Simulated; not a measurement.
# Ce, fcc: geometry optimisation

The calculation used an electronic-structure code, DFT, LDA (PW92), plane waves (420 eV) with PAW, scalar-relativistic. The PAW files were generated under PBE, with cores re-solved for the functional.

k-point mesh 11×11×11, Fermi-Dirac smearing 0.05 eV, starting moments 1.00 μB. Cell and atoms relax.

Starting structure:

```
CELL_PARAMETERS angstrom
0.00000 2.58060 2.58060
2.58060 0.00000 2.58060
2.58060 2.58060 0.00000
ATOMIC_POSITIONS crystal
Ce 0.00000 0.00000 0.00000
```

What cell does the relaxation end in?

Fm-3m with a = 4.522 Å; 23.12 Å³ per atom against 34.37 at the start (-32.7 %).

How much energy does the relaxation gain?

480.0 meV per atom.

Which magnetic state does it end in?

non-magnetic.

Semilocal functionals give the collapsed, α-like volume of cerium.

Open f shells have many self-consistent states, so the state found may not be the lowest.

Cost: the run behind this needed 4.8 s (wall time) on 4 threads (processor not recorded). The program was a development build.
